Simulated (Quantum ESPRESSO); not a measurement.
A run of Quantum ESPRESSO 7.5:

pw.in

```
&CONTROL
  calculation = 'scf'
  prefix = 'pwscf'
  outdir = './tmp'
  pseudo_dir = './pseudo'
  tprnfor = .true.
  tstress = .true.
  disk_io = 'low'
/
&SYSTEM
  ibrav = 0
  celldm(1) = 8
  nat = 3
  ntyp = 2
  ecutwfc = 45
  ecutrho = 360
  nbnd = 23
  occupations = 'smearing'
  smearing = 'gaussian'
  degauss = 0.00367493
  nspin = 2
  starting_magnetization(1) = 0.1429
  starting_magnetization(2) = 0
/
&ELECTRONS
  conv_thr = 1.2d-07
  electron_maxstep = 100
  mixing_beta = 0.7
  mixing_ndim = 20
/
ATOMIC_SPECIES
Mo    95.9500 mo_pbe_v1.uspp.F.UPF
Se    78.9710 se_pbe_v1.uspp.F.UPF
CELL_PARAMETERS alat
  0.3888112753361   0.2244802946962   1.5268983236659
 -0.3888112753361   0.2244802946962   1.5268983236659
  0.0000000000000  -0.4489605893923   1.5268983236659
ATOMIC_POSITIONS crystal
Mo     0.6667000000    0.6667000000    0.6667000000
Se     0.2503666667    0.2503666667    0.2503666667
Se     0.4167000000    0.4167000000    0.4167000000
K_POINTS automatic
7 7 7 0 0 0
HUBBARD {ortho-atomic}
U Mo-4d 2.0
```

The input pp_density.in:

```
&INPUTPP
  prefix = 'pwscf'
  outdir = './tmp'
  filplot = 'density.dat'
  plot_num = 0
/
&PLOT
  nfile = 1
  filepp(1) = 'density.dat'
  iflag = 3
  output_format = 6
  fileout = 'density.cube'
/
```

pp_potential.in

```
&INPUTPP
  prefix = 'pwscf'
  outdir = './tmp'
  filplot = 'potential.dat'
  plot_num = 11
/
&PLOT
  nfile = 1
  filepp(1) = 'potential.dat'
  iflag = 3
  output_format = 6
  fileout = 'potential.cube'
/
```

Contents of pp_spin.in:

```
&INPUTPP
  prefix = 'pwscf'
  outdir = './tmp'
  filplot = 'spin.dat'
  plot_num = 6
/
&PLOT
  nfile = 1
  filepp(1) = 'spin.dat'
  iflag = 3
  output_format = 6
  fileout = 'spin.cube'
/
```

Potentials or basis: GBRV 1.5 PBE.

Command:

```sh
$ OMP_NUM_THREADS=1 mpirun -n 2 pw.x -nk 2 -in pw.in > pw.out
$ OMP_NUM_THREADS=1 mpirun -n 1 pp.x -in pp_density.in > pp_density.out
$ OMP_NUM_THREADS=1 mpirun -n 1 pp.x -in pp_potential.in > pp_potential.out
$ OMP_NUM_THREADS=1 mpirun -n 1 pp.x -in pp_spin.in > pp_spin.out
```

Hardware: 2 MPI ranks on Arm Neoverse V2, with other jobs on the host.

Question: Estimate the wall time of this run.

Answer: Run time: 2.6 min on 2 MPI ranks on Arm Neoverse V2, on a shared host, peak memory 0.54 GiB a rank. Counts: scf iterations 10, k pools 2, bands 23, k points 44, g dense 47251.
